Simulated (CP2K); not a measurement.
Crystal: PbO (Litharge).

```
Pb O
1.0
     3.99000    0.00000    0.00000
     0.00000    3.99000    0.00000
     0.00000    0.00000    5.01000
Pb O
2 2
Direct
  0.50000 0.00000 0.76000
  0.00000 0.50000 0.24000
  0.50000 0.50000 0.00000
  0.00000 0.00000 0.00000
```

Program: CP2K 2026.2. Alike in all runs: task band structure; potentials or basis POTENTIAL_UZH Pb GTH-PBE-q4, O GTH-PBE-q6; TZVP-MOLOPT-PBE-GTH basis; no spin polarisation; cell as given; k mesh 7 × 7 × 6; smearing fermi-dirac 0.05 eV.

**Question.** Order these runs on this cell by their pressure, lowest first.
A. level revPBE
B. level PBEsol
C. level HLE16

**Answer.** C (-5.6 GPa), B (3.5 GPa), A (5.7 GPa).

Caveats: the potentials were made for another functional, which shifts forces and pressure; the basis of atomic orbitals isn't converged, which shifts pressures, moduli and gaps; the potentials were made for a functional far from this one (some runs).

Runs at the PBE level aren't shown here.

Wall time of the runs with 4 atoms in the input: revPBE band structure, 13 s; PBEsol band structure, 14 s; HLE16 band structure, 16 s. They ran on one thread of AMD EPYC 9R45 (Zen 5). The times give a sense of scale, and aren't a controlled comparison. The hosts were shared with other jobs.
